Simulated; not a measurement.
The system is YHg.

```xyz
2
Lattice="3.6800 0.0000 0.0000 0.0000 3.6800 0.0000 0.0000 0.0000 3.6800" Properties=species:S:1:pos:R:3 pbc="T T T"
Hg    0.0000    0.0000    0.0000
Y     1.8400    1.8400    1.8400
```

Base run:

| Quantity | Value |
| --- | --- |
| Program | unnamed code |
| Functional | LDA |
| Potentials or basis | all-electron LAPW, scalar-relativistic |
| Cutoff | 179 eV |
| Density cutoff | 716 eV |
| Basis error allowed | 0.001 eV/atom |
| k mesh | 5 × 5 × 5 |
| Occupations | fermi-dirac, width 0.05 eV |
| Spin | no spin polarisation |

Its results: pressure -3.5 GPa.

Task: The run is repeated on the same cell with these changes: potentials or basis from all-electron LAPW, scalar-relativistic to all-electron LAPW, relativistic spinors; spin from no spin polarisation to spin-orbit coupling, no magnetisation. What comes out?

Result: Pressure -4.2 GPa.

Caveats: the k mesh is thin for a metal, which can move the energy by tens of meV per atom.

Not every run made on this cell is shown here.

Wall times with 2 atoms in the input: LDA band structure, 10 s; LDA band structure with spin-orbit coupling, 68 s. They ran on one thread of Arm Neoverse V2. Each time covers all that its run computed. The hosts were shared, and the program was a development build.
